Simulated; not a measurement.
# CdI2 (P-3m1): reference runs

Reference runs on CdI2: the cell as given.

Program: an electronic-structure code. These are calculated values, not measurements. Logs are shortened: lines on timing, memory, paths and dates and some standing lists are left out, and cuts for length are marked.

## 1. Starting point

It takes space group P-3m1 (No. 164, trigonal). Conventional cell: a = 4.244 Å, b = 4.244 Å, c = 6.859 Å, α = 90.00°, β = 90.00°, γ = 120.00°. I (site symmetry 3m) is surrounded by 3 Cd at 2.99 Å. Cd (site symmetry -3m) is surrounded by 6 I at 2.99 Å.

## 2. Single point, PBE

The input, input.yaml:

```yaml
crystal:
  lattice:
    - [4.244, 0.0, 0.0]
    - [-2.122, 3.6754118137, 0.0]
    - [0.0, 0.0, 6.859]
  atoms:
    - { symbol: I, position: [0.6666666667, 0.3333333333, 0.7508] }
    - { symbol: I, position: [0.3333333333, 0.6666666667, 0.2492] }
    - { symbol: Cd, position: [0.0, 0.0, 0.0] }
kpoints:
  mp_grid: { grid: [7, 7, 4] }
scf:
  occupations: { method: fermi_dirac, width: 0.05 }
hamiltonian:
  xc: pbe
  pseudopotentials: { kind: all_electron, lapw: { basis_error: 0.001 } }
output:
  forces: true
  stress: true
  eigenvalues: true
  populations: true
```

Potentials or basis: all-electron LAPW, scalar-relativistic.

Started as:

```console
dft run input.yaml --threads 2 --pin off --max-ram 6144MiB --backend cpu --events-out ev --progress --plain --runs-dir out
```

The program printed:

```text
Warning: RAYON_NUM_THREADS=2 ignored (pool sized by the plan → 2); use --threads N
I: projections on atomic orbitals take those of the free atom 1s2 2s2 2p6 3s2 3p6 3d10 4s2 4p6 4d10 5s2 5p5, of charge +0.00 (hamiltonian.pseudopotentials.projection_atoms)
Cd: projections on atomic orbitals take those of the free atom 1s2 2s2 2p6 3s2 3p6 3d10 4s2 4p6 4d10 5s2, of charge +0.00 (hamiltonian.pseudopotentials.projection_atoms)
LAPW: plane waves up to 7.475 Å⁻¹, error target 1.0e-3 eV per atom; small_component_spin mean_spin; Cd in spheres of 1.520 Å, 20 of its electrons in bands, Dirac shells []; I in spheres of 1.467 Å, 25 of its electrons in bands, Dirac shells [] (how accurate: hamiltonian.pseudopotentials.lapw.basis_error, Limitations)
Engine: dft, aarch64-unknown-linux-gnu
Pseudopotentials: kind: all_electron
Pseudopotential: I, LAPW, valence charge 25, lapw/all_electron/scalar/gaussian/I, Koelling and Harmon's equation, gaussian nucleus
Pseudopotential: Cd, LAPW, valence charge 20, lapw/all_electron/scalar/gaussian/Cd, Koelling and Harmon's equation, gaussian nucleus
Functional definition: PBE
  parameter kappa = 0.804
  parameter beta = 0.06672455060314922
  exchange = pbe_x(kappa = kappa, mu = beta*pi^2/3)
  correlation = pbe_c(beta = beta)
Crystal: 3 atoms, lattice volume = 106.990 Å³
Basis set: ecut = 212.87779575958123 eV, 725 PW (Γ), exchange–correlation at level 2
Bands: 42, of which v1, the nominal top of the filled ones, is band 35 counted from 1 (34 counted from 0)
Symmetry: 12 space group operations
Space group: P-3m1 (ITA 164), of the structure as read, at distance tolerance 4.7e-5 Å
k-points: 28 of 196
Non-local potential: I, projectors of the file, none
Non-local potential: Cd, projectors of the file, none
Initial density: superposition of atomic densities (chi_scale 0.1, normalization cell, long waves kept (reshape's long-wave potential 0.26 eV rms))
Initial wavefunctions: plane waves of lowest kinetic energy (no species holds an atomic orbital)
Functional: x = pbe(κ = 0.804, μ = 0.2195149727645171), c = pbe(β = 0.06672455060314922)
iter 1 solved again at ethr=1.21e-3 eV; its pass at ethr=1.00e-1 eV (dr2=8.46e-1 eV) is discarded
SCF iter   1: F=—  HF=-539521.259346 eV  |F-HF|=—  |Δ(HF+E_count)|=         —  Δρ=1.66e-2  dr2=8.45e-1  ethr=1.21e-3  ⟨swp⟩=2.1  Hψ=7491  notcnv=0
preconditioner: auto → Resta (q_TF=auto, 2.542 Å⁻¹)  ε∞=3.5  [insulator: Δε(μ)=2.820 eV  Ē_g=11.672 eV  σ=0.050 eV  W_gap=1.00  n_scr=34 (ndim 8)  ℏωp=18.3 eV  f_vac=0.187  D(μ)=0.00/eV (n_scr^D=0)  ε∞_Penn≈3.5]
SCF iter   2: F=—  HF=-539520.957069 eV  |F-HF|=—  |Δ(HF+E_count)|=   3.02e-1  Δρ=7.66e-3  dr2=1.21e-1  ethr=1.21e-3  ⟨swp⟩=3.0  Hψ=3689  notcnv=0
SCF iter   3: F=—  HF=-539520.934780 eV  |F-HF|=—  |Δ(HF+E_count)|=   2.23e-2  Δρ=4.22e-3  dr2=3.75e-2  ethr=1.72e-4  ⟨swp⟩=2.0  Hψ=3425  notcnv=0
iter 4 solved again at ethr=4.79e-6 eV; its pass at ethr=5.35e-5 eV (dr2=3.35e-3 eV) is discarded
SCF iter   4: F=—  HF=-539520.929666 eV  |F-HF|=—  |Δ(HF+E_count)|=   5.11e-3  Δρ=1.35e-3  dr2=3.35e-3  ethr=4.79e-6  ⟨swp⟩=2.0  Hψ=5980  notcnv=0
SCF iter   5: F=—  HF=-539520.930504 eV  |F-HF|=—  |Δ(HF+E_count)|=   8.38e-4  Δρ=2.61e-4  dr2=1.20e-4  ethr=4.79e-6  ⟨swp⟩=2.0  Hψ=3418  notcnv=0
SCF iter   6: F=—  HF=-539520.930560 eV  |F-HF|=—  |Δ(HF+E_count)|=   5.64e-5  Δρ=1.10e-4  dr2=2.70e-5  ethr=1.72e-7  ⟨swp⟩=3.0  Hψ=3489  notcnv=0
SCF iter   7: F=—  HF=-539520.930564 eV  |F-HF|=—  |Δ(HF+E_count)|=   3.60e-6  Δρ=3.28e-5  dr2=1.46e-6  ethr=3.86e-8  ⟨swp⟩=3.0  Hψ=3452  notcnv=0
SCF iter   8: F=-539520.930567 eV  HF=-539520.930566 eV  |F-HF|=2.10e-7  |Δ(HF+E_count)|=   2.28e-6  Δρ=6.46e-6  dr2=8.68e-8  ethr=2.09e-9  ⟨swp⟩=3.0  Hψ=3569  notcnv=0
SCF 1 converged in 8 iterations: F = -539520.930567 eV  dr2 = 8.68e-8
SCF converged after 8 iterations
Free energy (F): -539520.930567 eV
Harris-Foulkes:  -539520.930566 eV  (|F-HF|=2.10e-7)
Internal energy: -539520.930567 eV  (E = F + TS)
E sigma→0 (E₀):  -539520.930567 eV
Fermi energy:    8.907737 eV
--- Per-component energies (eV) ---
  E_band       = -3204.449108
  E_kinetic    = 569368.152238
  E_xc         = -14091.178614
  E_electrostatic = -1094797.904190  (all electrons and nuclei)
  E_smearing   = -0.000000  (= −TS)
  E_closure    = 0.000000  (closes the sum)
  E_atoms      = -539515.453651  (free atoms, spherical and without spin; not in F)
  Σ components = -539520.930567   (vs F -539520.930567, Δ=0.00e0)
  Basis errors (estimates in eV, not in F): energy 4.6e-4 per atom: plane waves 4.1e-4 (2.3e-4 summed), levels above the bands 2.9e-66, relativity 1.7e-8, radial functions 4.8e-5, core shells 3.4e-8; eigenvalues (radial functions only) 9.8e-7; not estimated: angular momenta, meshes, grids; target (lapw.basis_error) 1.0e-3; muffin-tin radii Cd 1.520 Å, I 1.467 Å
--- Forces (eV/Å), atoms counted from 1 ---
  atom   1  I     -0.00000000     0.00000000    -0.12248597
  atom   2  I      0.00000000    -0.00000000     0.12248597
  atom   3  Cd     0.00000000     0.00000000     0.00000000
  max |Σ_I F_I| component: 2.63e-31 eV/Å
--- Stress (GPa, compression-positive) ---
        1.856310      -0.000000       0.000000
        0.000000       1.856310      -0.000000
        0.000000      -0.000000       1.878245
  P = ⅓ Tr σ = 1.8636 GPa (18.636 kbar)
--- Band table (eV; the first three rows and the last of 28) ---
  k-point 0: bands = ["-166.3262", "-166.3262", "-113.3232", "-113.3232", "-113.3232", "-113.3232", "-113.3081", "-113.3081", "-93.7991", "-54.8717", "-54.8717", "-54.8668", "-36.1225", "-36.1225", "-36.1225", "-36.1225", "-36.1102", "-36.1102", "-36.1097", "-36.1097", "-36.1050", "-36.1048", "-4.4463", "-3.7354", "0.0854", "0.0854", "0.2023", "0.2860", "0.2860", "3.9329", "7.3663", "7.3663", "7.5217", "7.5217", "7.5411", "10.1724", "12.1405", "14.0278", "14.0278", "16.0907", "16.7867", "16.9043"]
  k-point 1: bands = ["-166.3262", "-166.3262", "-113.3232", "-113.3232", "-113.3232", "-113.3232", "-113.3081", "-113.3081", "-93.7991", "-54.8717", "-54.8717", "-54.8668", "-36.1225", "-36.1225", "-36.1225", "-36.1225", "-36.1102", "-36.1102", "-36.1097", "-36.1097", "-36.1050", "-36.1048", "-4.3775", "-3.8294", "0.0856", "0.0856", "0.2079", "0.2860", "0.2860", "4.2289", "6.8336", "7.2900", "7.2900", "7.6096", "7.6096", "10.7745", "12.1766", "13.9201", "13.9201", "15.9419", "16.2119", "16.5144"]
  k-point 2: bands = ["-166.3262", "-166.3262", "-113.3232", "-113.3232", "-113.3232", "-113.3232", "-113.3081", "-113.3081", "-93.7991", "-54.8717", "-54.8717", "-54.8668", "-36.1225", "-36.1225", "-36.1225", "-36.1225", "-36.1100", "-36.1100", "-36.1099", "-36.1099", "-36.1049", "-36.1049", "-4.2736", "-3.9579", "0.0858", "0.0858", "0.2132", "0.2859", "0.2859", "4.6876", "6.0852", "7.2429", "7.2429", "7.6684", "7.6684", "11.2986", "12.1874", "13.8218", "13.8218", "15.5017", "16.1355", "16.2703"]
  k-point 27: bands = ["-166.3262", "-166.3262", "-113.3232", "-113.3232", "-113.3232", "-113.3232", "-113.3081", "-113.3081", "-93.7990", "-54.8719", "-54.8718", "-54.8668", "-36.1223", "-36.1222", "-36.1221", "-36.1220", "-36.1102", "-36.1101", "-36.1101", "-36.1100", "-36.1046", "-36.1046", "-3.7320", "-3.7184", "0.2211", "0.2470", "0.2975", "0.3335", "0.3602", "3.9648", "4.9364", "5.1802", "5.6326", "7.3312", "7.4185", "11.0651", "13.1754", "13.4235", "14.8522", "15.3599", "16.3418", "16.3813"]
--- Löwdin populations: 3 sites ---
  site symbol       q [e]
     0      I     53.4735
     1      I     53.4735
     2     Cd     46.8196
  spilling = 0.001516 (of n_electrons = 154.000000)
```

populations.tsv:

```text
# site	symbol	l	j	q
# orbitals = lowdin
# n_electrons = 154.000000
# spilling = 0.001516
# projection_atom_I: 1s2 2s2 2p6 3s2 3p6 3d10 4s2 4p6 4d10 5s2 5p5
# projection_atom_Cd: 1s2 2s2 2p6 3s2 3p6 3d10 4s2 4p6 4d10 5s2
0	I	0_1S	-	2.000000
0	I	0_2S	-	1.999997
0	I	0_3S	-	1.999949
0	I	0_4S	-	1.999344
0	I	0_5S	-	1.971506
0	I	1_2P	-	6.000000
0	I	1_3P	-	5.999998
0	I	1_4P	-	5.999763
0	I	1_5P	-	5.503107
0	I	2_3D	-	10.000000
0	I	2_4D	-	9.999827
1	I	0_1S	-	2.000000
1	I	0_2S	-	1.999997
1	I	0_3S	-	1.999949
1	I	0_4S	-	1.999344
1	I	0_5S	-	1.971506
1	I	1_2P	-	6.000000
1	I	1_3P	-	5.999998
1	I	1_4P	-	5.999763
1	I	1_5P	-	5.503107
1	I	2_3D	-	10.000000
1	I	2_4D	-	9.999827
2	Cd	0_1S	-	2.000000
2	Cd	0_2S	-	1.999988
2	Cd	0_3S	-	1.999813
2	Cd	0_4S	-	1.996787
2	Cd	0_5S	-	0.830104
2	Cd	1_2P	-	6.000000
2	Cd	1_3P	-	5.999999
2	Cd	1_4P	-	5.999861
2	Cd	2_3D	-	10.000000
2	Cd	2_4D	-	9.993031
```

It took 11 s on 2 threads of Arm Neoverse V2, shared host; peak memory 0.42 GiB.

What came out:

```yaml
Free_energy: -539520.9306 eV
Pressure: 1.9 GPa
Largest_force: 0.122 eV/Å
Band_gap_on_the_k_mesh: 2.42 eV, indirect (least direct gap 2.63 eV)
Loewdin_charges: I -0.47; Cd +1.18 e
```

Forces in eV/Å, atoms in the order of the input:
```
I    0.000  0.000 -0.122
I    0.000  0.000  0.122
Cd   0.000  0.000  0.000
```

Levels at points of the mesh, in eV from the valence-band top:
```csv
k point,band 31,band 32,band 33,band 34,band 35,band 36,band 37,band 38,band 39,band 40
"(0.00, 0.00, 0.00)",-0.32,-0.32,-0.16,-0.16,-0.14,2.49,4.46,6.35,6.35,8.41
"(0.00, 0.00, -0.50)",-1.60,-0.44,-0.44,-0.01,-0.01,3.62,4.51,6.14,6.14,7.82
```

Caveat: the atomic charges don't sum to the cell's charge; spin-orbit coupling is left out, which moves the levels of the heavy elements; an odd mesh through Γ misses points on the zone boundary, where band edges often lie; this functional lacks dispersion, which binds the layers, so the pressure and a relaxed spacing across them are unreliable.
